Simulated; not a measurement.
# MnCuO2 (C2/m): equation of state

One table from this session's results is given with a row withheld; the runs are named, their logs left out.

Computed with an electronic-structure code (DFT PBE+U (U_eff = 3.9 eV on Mn 3d, 4 eV on Cu 3d), scalar-relativistic, plane waves, PAW, unless a step's input says otherwise).

These runs use a low cutoff (300 eV) and a coarse mesh on purpose, to show what cheap settings give: their numbers aren't properties of the material.

## The starting structure

It takes space group C2/m (No. 12, monoclinic). The conventional cell has a = 5.793 Å, b = 2.931 Å, c = 5.915 Å, α = 90.00°, β = 102.35°, γ = 90.00°. Around Mn (site symmetry 2/m) lie 4 O at 1.95 Å. Around Cu (site symmetry 2/m) lie 2 O at 1.87 Å. O (site symmetry m) has 1 Cu at 1.87 Å and 2 Mn at 1.95 Å as nearest neighbours.

As a file:

```
CELL_PARAMETERS angstrom
5.79228 0.00000 0.10171
0.00000 2.93087 0.00000
-1.36669 0.00000 5.75500
ATOMIC_POSITIONS crystal
Mn 0.00000 0.00000 0.00000
Cu 0.50000 0.00000 0.50000
O 0.59602 0.00000 0.82186
O 0.40398 0.00000 0.17814
Mn 0.50000 0.50000 0.00000
Cu 0.00000 0.50000 0.50000
O 0.09602 0.50000 0.82186
O 0.90398 0.50000 0.17814
```

This cell comes from an earlier session at PBE+U (U_eff = 3.9 eV on Mn 3d, 4 eV on Cu 3d): 12.263 Å³/atom at -0.02 GPa, on a 4×6×4 mesh. The large moments point both ways and cancel.

Volume factors to run: 0.980, 1.020, 0.960, 1.040.

Set-up of the first run:

Input file input.yaml:

```yaml
crystal:
  lattice:
    - [5.7534025371, 0.0, 0.1010225569]
    - [0.0, 2.9112039914, 0.0]
    - [-1.3575170381, 0.0, 5.7163795271]
  atoms:
    - { symbol: Mn, position: [0.0, 0.0, 0.0], spin: 3.77 }
    - { symbol: Cu, position: [0.5, 0.0, 0.5], spin: 0.05 }
    - { symbol: O, position: [0.5960210001, 0.0, 0.8218574927] }
    - { symbol: O, position: [0.4039789999, 0.0, 0.1781425073] }
    - { symbol: Mn, position: [0.5, 0.5, 0.0], spin: -3.77 }
    - { symbol: Cu, position: [1.0, 0.5, 0.5], spin: -0.05 }
    - { symbol: O, position: [1.0960209672, 0.5, 0.8218574166] }
    - { symbol: O, position: [0.9039790328, 0.5, 0.1781425834] }
basis:
  ecutwfc: 300
  ecutrho_ratio: 4
kpoints:
  mp_grid: { grid: [4, 6, 4] }
hamiltonian:
  xc: pbe
  hubbard:
    sites:
      - { species: Mn, l: d, u_eff: 3.9, starting_ns: start.occupation_matrices }
      - { species: Cu, l: d, u_eff: 4.0, starting_ns: start.occupation_matrices }
    ns_hold: { iters: 6 }
scf:
  occupations: { method: gaussian, width: 0.05 }
  lower_state_search: "off"
output:
  forces: true
  stress: true
  eigenvalues: true
  populations: true
magnetization:
  spin_polarized: true
relax:
  f_tol: 0.01
  max_steps: 40
  cell: { stress_tol: 0.1, fix: [volume] }
```

start.occupation_matrices holds the open shells' occupation matrices from the neighbouring geometry.

Command:

```sh
dft run input.yaml --threads 2 --pin off --max-ram 5120MiB --backend cpu --events-out ev --progress --plain --runs-dir out
```

Among the steps run: Volume × 0.980; Scaling the volume by 1.020; Scaling the volume by 0.960; Volume × 1.040.

One of the session's tables, all rows but one given; the rest of the session is left out.

It belongs to the step «The fit». 

```
volume (Å³/atom)  energy (meV/atom)  pressure (GPa)  gap (eV)  moment of atom 1 (μB)
          11.773               6.67            3.77      0.96                   3.40
          12.018                  ?               ?         ?                      ?
          12.263               0.00           -0.02      0.93                   3.43
          12.509               2.49           -1.44      0.92                   3.44
          12.754               7.10           -2.88      0.91                   3.46
```

Estimate the missing values for volume (Å³/atom) = 12.018.

Worked estimate for «energy (meV/atom)». A straight line through the neighbours (11.773, 6.67) and (12.263, 0.00) gives 6.67 + (0.00 − 6.67) × (12.018 − 11.773) / (12.263 − 11.773) = 3.33; a parabola fitted to 3 rows on both sides gives 1.40.

The run gave: energy (meV/atom): 2.27; pressure (GPa): 1.88; gap (eV): 0.95; moment of atom 1 (μB): 3.41. In «energy (meV/atom)» the line misses by +1.06 and the parabola by -0.87.

Caveats from the session: Warnings in the runs' records: cutoff below recommended, anti translation declined, stability check not made.

Run times: 5 of the runs behind this (inputs of 8 atoms) needed 90 s to 5.3 min of wall time each (median 4.9 min), on 2 threads of Arm Neoverse V1. The hosts were shared, so the times are rough. The program was a development build.
